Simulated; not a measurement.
# Frozen normal mode in InGaP2

These are results of an electronic-structure code, DFT PBEsol, scalar-relativistic, plane waves, PAW, not measurements. Settings: plane waves to 420 eV, k-mesh 12×12×12 (Γ-centred), Gaussian smearing 0.05 eV. No spin polarisation. Energies are free energies at this smearing, counted from the undisturbed cell; pressure is positive in compression.

The starting cell (as given, not relaxed at this level; it stands at -2.6 GPa, and it needn't be the usual structure):

```xyz
4
Lattice="2.0274 1.1705 6.6343 -2.0274 1.1705 6.6343 0.0000 -2.3410 6.6343" Properties=species:S:1:pos:R:3 pbc="T T T"
In    0.0000    0.0000    9.9564
Ga    0.0000    0.0000    0.0044
P     0.0000    0.0000    2.3799
P     0.0000    0.0000   12.5381
```

A zone-centre mode of this cell is frozen in: each atom moves by x times its row below, so x is the largest displacement.
```
atom ux uy uz
 In1  -0.494  -0.494  0.000
 Ga2   0.707   0.707  0.000
  P3  -0.403  -0.403  0.000
  P4   0.642   0.642  0.000
```

| x (Å) | ΔE (meV/cell) |
| --- | --- |
| -0.1200 | 18.9 |
| -0.0600 | 4.7 |
| 0.0000 | 0.0 |
| 0.0300 | 1.2 |
| 0.0900 | 10.6 |
| 0.1200 | 18.8 |

Task: Predict the gap on the mesh (eV) at each point.

Result:
```csv
x (Å),gap on the mesh (eV)
-0.1200,0.48
-0.0600,0.48
0.0000,0.48
0.0300,0.48
0.0900,0.48
0.1200,0.48
```

Cost: 6 of the runs behind this (PBEsol single point; inputs of 4 atoms) needed 10 s to 4 min of wall time each (median 3.3 min), on 2 threads of Intel Xeon 6975P-C (Granite Rapids) or Intel Xeon at 2.5 GHz (Skylake/Cascade Lake). Launch command: `dft run input.yaml --threads 2 --pin off --max-ram 5120MiB --backend cpu --events-out ev --progress --plain --runs-dir out`. The hosts were shared, and the program was a development build.
